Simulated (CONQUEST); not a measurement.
# SnS2 (Berndtite-2T) (P-3m1) in CONQUEST: settings compared, part 2 of 2

CONQUEST 1.3. The steps go on from the part before.

## (5) Single point, PBE (atoms moved at random, drawn with an rms of 0.05 Å)

The input, Conquest_input:

```
IO.Title SnS2
IO.Coordinates coords.dat
IO.FractionalAtomicCoords T
IO.Iprint 2
IO.Iprint_init 1
General.NumberOfSpecies 2
General.PseudopotentialType hamann
AtomMove.TypeOfRun static
AtomMove.FullStress T
Grid.GridCutoff 120
DM.SolutionMethod diagon
Diag.MPMesh T
Diag.GammaCentred T
Diag.MPMeshX 7
Diag.MPMeshY 5
Diag.MPMeshZ 4
Diag.kT 0.00183747
minE.SCTolerance 1e-6
Basis.MultisiteSF T
Multisite.LFD T
Multisite.Smear T
SC.MaxIters 100
IO.AtomChargeOutput T
%block ChemicalSpeciesLabel
1 118.710 Sn
2 32.070 S
%endblock
%block Sn
Atom.NumberOfSupports 9
Atom.MultisiteRange 6.5
Atom.LFDRange 6.5
%endblock
%block S
Atom.NumberOfSupports 4
Atom.MultisiteRange 6.5
Atom.LFDRange 6.5
%endblock
```

The input, coords.dat:

```
    6.8767133675     0.0000000000     0.0000000000
    0.0000000000    11.0889128993     0.0000000000
    0.0000000000     0.0000000000    11.9108169421
6
  0.4934460000   0.0045100000   0.4950780000 1 T T T
  0.9934460000   0.0045100000   0.9950780000 1 T T T
  0.0023945000   0.7489740000   0.3301575000 2 T T T
  0.5023945000   0.7489740000   0.8301575000 2 T T T
  0.4996780000   0.2445990000   0.1680670000 2 T T T
  0.9996780000   0.2445990000   0.6680670000 2 T T T
```

Potentials or basis: PseudoDojo NC PBE, DZP, multi-site functions of range 6.5 bohr, grid cutoff 120 Ha.

The run is started by

```
> Conquest
```

Output:

```text
Simulation cell dimensions:     6.8767 a0 x    11.0889 a0 x    11.9108 a0

      Atomic coordinates (a0)
         Atom         X         Y         Z  Species
            1    3.3933    0.0500    5.8968        1
            2    6.8316    0.0500   11.8522        1
            3    0.0165    8.3053    3.9324        2
            4    3.4548    8.3053    9.8879        2
            5    3.4361    2.7123    2.0018        2
            6    6.8745    2.7123    7.9572        2

         Monkhorst-Pack mesh:   7 x   5 x   4 gamma-centred
        This calculation includes non-local pseudopotentials,
         with a maximum core radius of      7.58370955

    Job title: SnS2
    Job to be run: static calculation

    Ground state search:
      Support functions represented with PAO basis
      Multi-site SFs used with local filter diagonalisation
      Non-spin-polarised electrons
      Solving for the K matrix using diagonalisation
      Using Fermi-Dirac smearing

    Integration grid size:     36 x   60 x   60
[... 81 lines left out ...]
          Total number of electrons        :        52.000048077438073
    PulayMixSC: Pulay iteration     8 residual:              0.31915E-06
    PulayMixSC: Reached SCF tolerance of  0.31915E-06 after      8 iterations
      | Number of electrons      =        52.000048
      |* band energy as 2Tr[K.H] =       -32.519365775326698 Ha
      |  screened ion-ion energy =      -150.897148243412516 Ha
      |  Ha correction           =         1.191048680110699 Ha
      |  XC correction           =       -19.460425860472558 Ha
      |* Harris-Foulkes energy   =      -201.685891620827789 Ha
      |* DFT total energy        =      -201.685891620496022 Ha
      |  estimated accuracy      =        -0.000000000331767 Ha

    force: Forces on atoms (Ha/a0)
    force:  Atom   X              Y              Z
    force:     1   0.0034837037  -0.0184152724   0.0043046953
    force:     2   0.0034837037  -0.0184152724   0.0043046953
    force:     3  -0.0019945933  -0.0091776037  -0.0002024839
    force:     4  -0.0019945933  -0.0091776037  -0.0002024839
    force:     5  -0.0014374558   0.0273695860  -0.0041747493
    force:     6  -0.0014374558   0.0273695860  -0.0041747493

    force: Maximum force :        0.02736959(Ha/a0) on atom         5 in y direction
    force: Force Residual:        0.02022066 Ha/a0
    force: Total stress:         -9.19792225    -0.11899047     0.05908213 GPa
                            -0.12637641    -8.94666192     0.57053853
                             0.05872275     0.53864782    -9.72346603
    force: Average pressure:      9.28935007 GPa

    force: Finished force
    get_E_and_F: Change in energy during last step of electronic optimisation: -0.20297E-05

    BIBLIOGRAPHY: Please consider citing the following references in the conquest.bib file

    CONQUEST:         Bowler2002pt, Miyazaki2004, Nakata2020
    Basis:            Bowler2019, Nakata2014, Nakata2015
    DM:               Bowler:2006xr
    Pseudopotentials: Hamann2013, Bowler2019
    XC functional:    Perdew1996
```

What came out:

- Free energy: -5488.1527 eV
- Pressure: 9.3 GPa
- Largest force: 1.426 eV/Å
- Band gap on the k mesh: 2.09 eV
- Mulliken charges: Sn +0.11; S -0.07, -0.04 e

Forces in eV/Å, atoms in the order of the input:
```
Sn   0.179 -0.947  0.221
Sn   0.179 -0.947  0.221
S   -0.103 -0.472 -0.010
S   -0.103 -0.472 -0.010
S   -0.074  1.407 -0.215
S   -0.074  1.407 -0.215
```

Caveat: Mulliken charges move with the basis; multi-site functions contract the basis, which raises the energy a little and makes forces and stress less exact; spin-orbit coupling is left out, which moves the levels of the heavy elements; an odd mesh through Γ misses points on the zone boundary, where band edges often lie; the basis of atomic orbitals isn't converged, which shifts pressures, moduli and gaps.

## (6) Single point, PBE (atoms moved at random, drawn with an rms of 0.05 Å)

Conquest_input, as its differences from that of step 5:

```diff
@@ -29,4 +29,4 @@
 Atom.NumberOfSupports 9
-Atom.MultisiteRange 6.5
-Atom.LFDRange 6.5
+Atom.MultisiteRange 8
+Atom.LFDRange 8
 %endblock
@@ -34,4 +34,4 @@
 Atom.NumberOfSupports 4
-Atom.MultisiteRange 6.5
-Atom.LFDRange 6.5
+Atom.MultisiteRange 8
+Atom.LFDRange 8
 %endblock
```

coords.dat is that of step 5.

Potentials or basis: PseudoDojo NC PBE, DZP, multi-site functions of range 8 bohr, grid cutoff 120 Ha.

The run is started by

```
> Conquest
```

The run converged. Its results:

```yaml
Free_energy: -5490.3197 eV
Pressure: 7.3 GPa
Largest_force: 1.212 eV/Å
Band_gap_on_the_k_mesh: 1.39 eV
Mulliken_charges: Sn +0.65; S -0.33, -0.32 e
```

Forces on the atoms (eV/Å):
```
Sn   0.201 -0.892  0.235
Sn   0.201 -0.892  0.235
S   -0.114 -0.303 -0.017
S   -0.114 -0.303 -0.017
S   -0.084  1.188 -0.221
S   -0.084  1.188 -0.221
```

Stress tensor (GPa, compression positive):
```
 7.42  0.11 -0.05
 0.12  6.68 -0.58
-0.05 -0.57  7.94
```

Caveat: Mulliken charges move with the basis; multi-site functions contract the basis, which raises the energy a little and makes forces and stress less exact; spin-orbit coupling is left out, which moves the levels of the heavy elements; an odd mesh through Γ misses points on the zone boundary, where band edges often lie; the basis of atomic orbitals isn't converged, which shifts pressures, moduli and gaps.

## (7) The reference run

An earlier run on the cell as given: functional PBE; potentials or basis PseudoDojo NC PBE, DZP, grid cutoff 120 Ha; k mesh 7 × 5 × 4; occupations fermi-dirac, width 0.05 eV; no spin polarisation.

- Pressure: 5.6 GPa
- Largest force: 0.451 eV/Å
- Band gap on the k mesh: 1.35 eV
- Mulliken charges: Sn +0.85; S -0.42 e

## (8) The runs side by side

```tsv
task	level	potentials or basis	cell	k mesh	smearing	optimiser	max steps of the ions	mesh quality	gap on the mesh (eV)	pressure (GPa)	largest force (eV/Å)
relaxation of the atoms	BP86	PseudoDojo NC PBE, SZ, grid cutoff 120 Ha	atoms relaxed from: edges of the box strained at random at fixed volume	4 × 3 × 3	fermi-dirac 0.027 eV	sqnm	30	coarse	0.57	9.9	0.01
single point	PBE	PseudoDojo NC PBE, DZP, multi-site functions of range 3 bohr, grid cutoff 120 Ha	atoms moved at random, drawn with an rms of 0.05 Å	7 × 5 × 4	fermi-dirac 0.05 eV	-	-	not flagged	1.83	-0.9	1.20
single point	PBE	PseudoDojo NC PBE, DZP, multi-site functions of range 5 bohr, grid cutoff 120 Ha	atoms moved at random, drawn with an rms of 0.05 Å	7 × 5 × 4	fermi-dirac 0.05 eV	-	-	not flagged	2.09	9.3	1.43
single point	PBE	PseudoDojo NC PBE, DZP, multi-site functions of range 6.5 bohr, grid cutoff 120 Ha	atoms moved at random, drawn with an rms of 0.05 Å	7 × 5 × 4	fermi-dirac 0.05 eV	-	-	not flagged	2.09	9.3	1.43
single point	PBE	PseudoDojo NC PBE, DZP, multi-site functions of range 8 bohr, grid cutoff 120 Ha	atoms moved at random, drawn with an rms of 0.05 Å	7 × 5 × 4	fermi-dirac 0.05 eV	-	-	not flagged	1.39	7.3	1.21
single point	PBE	PseudoDojo NC PBE, DZP, grid cutoff 120 Ha	as given	7 × 5 × 4	fermi-dirac 0.05 eV	-	-	not flagged	1.35	5.6	0.45
```

Alike in all rows: no spin polarisation.

Caveats: some runs use coarse meshes; spin-orbit coupling is left out, which moves the levels of the heavy elements; an odd mesh through Γ misses points on the zone boundary, where band edges often lie; the basis of atomic orbitals isn't converged, which shifts pressures, moduli and gaps; multi-site functions contract the basis, which raises the energy a little and makes forces and stress less exact (some runs); the potentials were made for another functional, which shifts forces and pressure (some runs); the atomic basis is small (some runs); the box holds several primitive cells, so bands are folded and the points are those of the box's own zone (some runs).

Absolute energies hang on the potentials; compare differences alone.
